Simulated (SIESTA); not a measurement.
Runs of SIESTA 5.4.2 on Hf2Cu. The cell holds a slab with vacuum, 6 atoms: a = 3.170 Å, b = 3.170 Å, c = 24.129 Å, α = 90.00°, β = 90.00°, γ = 90.00°. 

```csv
potentials or basis,gap on the mesh (eV),largest force (eV/Å)
"PseudoDojo 0.4 stringent (PBE files), DZP (energy shift 0.003 Ry; two zetas on semicore shells)",none,0.82
"SG15 1.2 (PBE files) or PseudoDojo by element, DZP (energy shift 0.003 Ry; two zetas on semicore shells)",none,0.41
"SPMS 1.0 (PBE files) or PseudoDojo by element, DZP (energy shift 0.003 Ry; two zetas on semicore shells)",none,(a)
"PseudoDojo 0.5 standard (PBE files), DZP (energy shift 0.003 Ry; two zetas on semicore shells)",none,0.76
"unnamed code (PBE files), DZP (energy shift 0.003 Ry; two zetas on semicore shells)",none,0.91
"PseudoDojo 0.4 standard (PBE files), DZP (energy shift 0.003 Ry; two zetas on semicore shells)",none,0.76
```

Alike in all rows: task single point; level PBE; no spin polarisation; cell as given; k mesh 8 × 8 × 1; smearing fermi-dirac 0.05 eV; grid cutoff 800 Ry; energy shift 0.003 Ry.

Fill in the values left out.

(a) 0.63.

Caveats: the basis of atomic orbitals isn't converged, which shifts pressures, moduli and gaps; the valence orbitals were made in a potential fitted to the semicore shell under them, which widens gaps by tenths of an eV or more (some runs).

A k mesh can miss the band edges, and the runs leave out spin-orbit coupling on Hf.

A gap of «none» marks a metal or a gap under the smearing width.

The runs don't all hold the same shells in valence.

Time and hardware: 6 timed runs behind this (PBE single point; inputs of 6 atoms) needed 2.9 to 5.7 min of wall time each (median 4.3 min), on one thread of Arm Neoverse V2. The hosts were shared with other jobs.
